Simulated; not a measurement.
A run of the program:

File input.yaml:

```yaml
crystal:
  lattice:
    - [2.2633308437, 1.3067346719, 7.7058774315]
    - [-2.2633308437, 1.3067346719, 7.7058774315]
    - [0.0, -2.6134693437, 7.7058774315]
  atoms:
    - { symbol: Bi, position: [0.5, 0.5, 0.5] }
    - { symbol: Tl, position: [0.0, 0.0, 0.0] }
    - { symbol: Te, position: [0.25, 0.25, 0.25] }
    - { symbol: Te, position: [0.75, 0.75, 0.75] }
kpoints:
  mp_grid: { grid: [7, 7, 7] }
scf:
  occupations: { method: fermi_dirac, width: 0.05 }
hamiltonian:
  xc: pbesol
  pseudopotentials: { kind: all_electron, lapw: { basis_error: 0.002 } }
output:
  forces: true
  stress: true
relax:
  f_tol: 0.005
  max_steps: 60
  cell: { p_target: 30 }
```

Potentials or basis: all-electron LAPW, scalar-relativistic.

Launch:

```bash
$ dft run input.yaml --threads 2 --pin off --max-ram 8192MiB --backend cpu --events-out ev --progress --plain --runs-dir out
```

Hardware: 2 threads of Arm Neoverse V2, on a shared host.

**Question.** Estimate the wall time of this run.

**Answer.** Run time: 9.6 min on 2 threads of Arm Neoverse V2, on a shared host, peak memory 0.7 GiB. Counts: scf iterations 197, plane waves 711, k points 44, bands 72, ion steps 28.
